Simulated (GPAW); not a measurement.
Crystal: CdO.

```xyz
4
Lattice="3.6439 0.0000 0.0000 -1.8219 3.1557 0.0000 0.0000 0.0000 5.7285" Properties=species:S:1:pos:R:3 pbc="T T T"
Cd    0.0000    2.1038    5.7208
Cd    1.8219    1.0519    2.8566
O     0.0000    2.1038    2.2126
O     1.8219    1.0519    5.0768
```

Measurements of this composition are mostly on another form, of space group No. 225.

Base run:

| Quantity | Value |
| --- | --- |
| Program | GPAW 26.7.0 |
| Functional | r2SCAN |
| Potentials or basis | GPAW PAW data sets (gpaw-data 1.2.1) |
| Cutoff | 800 eV |
| Basis | pw |
| k mesh | 5 × 5 × 3 |
| Occupations | fermi-dirac, width 0.05 eV |
| Spin | no spin polarisation |

Its results: pressure -1.2 GPa; largest force 0.011 eV/Å.

Problem. After a change of settings the same cell gave: pressure -2.0 GPa; largest force 0.027 eV/Å. Which change was it?
A. functional from r2SCAN to BLYP; potentials or basis from GPAW PAW data sets (gpaw-data 1.2.1) to PAW data sets generated in the run's folder for this functional
B. functional from r2SCAN to TPSS
C. functional from r2SCAN to SCAN
D. functional from r2SCAN to LDA; potentials or basis from GPAW PAW data sets (gpaw-data 1.2.1) to the program's PAW data sets (release 1.2.1) made for this functional

Solution. C.

Caveats: some runs use coarse meshes; the PAW data sets were made with another functional, which shifts forces and pressure a little.

Runs at the PBE level aren't shown here.

Timing: 8 timed runs behind this (inputs of 4 atoms) took 2.1 to 6.9 min of wall time each (median 2.4 min), on one thread of Arm Neoverse V1. Of these: BLYP band structure, 2.2 min; LDA band structure, 2.3 min; SCAN band structure, 6.5 min; r2SCAN band structure, 6.5 min; TPSS band structure, 6.9 min. This isn't a like-for-like benchmark. The hosts were shared with other jobs.
